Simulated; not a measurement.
## YTe: checking dH/dP = V

Level of theory: DFT r2SCAN, scalar-relativistic, plane waves, PAW. (500 eV cutoff, 12×12×12 k-mesh, Gaussian smearing of 0.10 eV, no spin polarisation)

Reference structure (relaxed):

```
Y Te
1.0
     0.00000    3.08241    3.08241
     3.08241    0.00000    3.08241
     3.08241    3.08241    0.00000
Y Te
1 1
Direct
  0.00000 0.00000 0.00000
  0.50000 0.50000 0.50000
```

Cell and atoms were relaxed at each target pressure within the start's symmetry (Fm-3m), at zero temperature; other phases can be more stable under pressure. H = E + PV with P the target; E is the free energy at the smearing used, whose derivative the pressure is, per atom and counted from zero pressure. The mesh named is that at zero pressure; some other pressures ran on another.

A cell with an odd number of electrons and no spin polarisation is a metal by construction and may be lower with spin.

| P (GPa) | V (Å³/atom) | E − E0 (meV) | H − H0 (meV) |
| --- | --- | --- | --- |
| 0 | 29.287 | 0.0 | 0.0 |
| 3 | 28.102 | 10.6 | 536.8 |
| 8 | 26.546 | 62.7 | 1388.2 |
| 15 | 24.928 | 177.0 | 2510.8 |
| 30 | 22.548 | 502.8 | 4724.9 |
| 60 | 19.707 | 1279.9 | 8659.8 |

Task: Thermodynamics gives dH/dP = V along a relaxed path. Integrate V over P by the trapezoid rule and compare with the computed enthalpies.

Result: With 1 eV/Å³ = 160.22 GPa, each step adds the mean volume times ΔP / 160.22:
| P (GPa) | ∫V dP (meV) | H − H0 (meV) | difference (meV) |
| --- | --- | --- | --- |
| 3 | 537.3 | 536.8 | 0.5 |
| 8 | 1390.0 | 1388.2 | 1.8 |
| 15 | 2514.5 | 2510.8 | 3.6 |
| 30 | 4736.9 | 4724.9 | 12.0 |
| 60 | 8692.9 | 8659.8 | 33.1 |

V(P) curves upward, so the trapezoid rule runs high; integrating a smooth curve through the same points (P as a polynomial of degree 4 in ln V) puts that excess at about 36.8 meV at 60 GPa, against the 33.1 meV found. What is left comes from the shape of V(P) between points this far apart, and from the mesh, the smearing and the stress tolerance.

Task: At 60 GPa, how much of the enthalpy change is stored energy and how much is the PV term?

Result: E rises by 1280 meV/atom and PV is 60 × 19.707 / 160.22 = 7380 meV/atom, so PV makes 85 % of ΔH. So between rival structures at high pressure a small difference in volume can outweigh the difference in energy: 1 % of this volume is worth 73.8 meV/atom at this pressure.

Task: What bulk modulus do the lowest pressures give?

Result: From the pressures that the runs reached, -3.03 GPa (30.829 Å³) and 2.97 GPa (28.102 Å³), B = −ΔP/Δln V = 6.00 / 0.0926 = 65 GPa, a mean over that range.

Run times: 7 of the runs behind this (inputs of 2 atoms) took 10 to 55 s of wall time each (median 12 s), on one thread of AMD EPYC 9R45 (Zen 5) or Arm Neoverse V1. Of these: r2SCAN cell relaxation, 55 s. Launch command: `dft run input.yaml --threads 1 --pin off --max-ram 2560MiB --backend cpu --events-out ev --progress --plain --runs-dir out`. The hosts were shared, and the program was a development build.
